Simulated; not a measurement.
**TiAs: the effect of Hubbard term**

TiAs:

```
CELL_PARAMETERS angstrom
3.68019 0.00000 0.00000
-1.84009 3.18714 0.00000
0.00000 0.00000 6.02367
ATOMIC_POSITIONS crystal
As 0.33333 0.66667 0.25000
As 0.66667 0.33333 0.75000
Ti 0.00000 0.00000 0.00000
Ti 0.00000 0.00000 0.50000
```

The cell is a database's computed one.

Alike in all runs:

```yaml
Program: an electronic-structure code
Task: projected density of states
Functional: r2SCAN
Potentials_or_basis: built-in PAW
Cutoff: "500 eV (not typed: the program's choice for these potentials)"
k_mesh: 8 × 8 × 5
Occupations: fermi-dirac, width 0.05 eV
Spin: no spin polarisation
Hubbard_projectors: ortho-atomic (the default)
Double_counting: fll (the default)
```

```tsv
Hubbard term	pressure (GPa)
none	-0.1
Ti d U = 1 eV	0.9
Ti d U = 2 eV	2.1
Ti d U = 3 eV	?
Ti d U = 4 eV	5.8
Ti d U = 5 eV	8.0
Ti d U = 6 eV	10.5
Ti d U = 8 eV	15.4
```

Problem. What does the run with Hubbard term Ti d U = 3 eV give?

Solution. Pressure 3.7 GPa.

Worked out: A parabola through the other rows of the pressure, of slope 1.75 GPa per eV there, gives 4.0 GPa, against the run's 3.7.

Caveats: the PAW data sets come from PBE, with cores solved anew for the run's functional, which leaves a small shift of forces and pressure; U without spin polarisation on a metal has little footing (some runs); the U is typed as a test and isn't derived for this compound (some runs).

Time and hardware: 8 timed runs behind this (inputs of 4 atoms) took 14 to 17 s of wall time each (median 16 s), on 2 threads of Arm Neoverse V1. Launch command: `dft run input.yaml --threads 2 --pin off --max-ram 5632MiB --backend cpu --events-out ev --progress --plain --runs-dir out`. The hosts were shared, and the program was a development build.
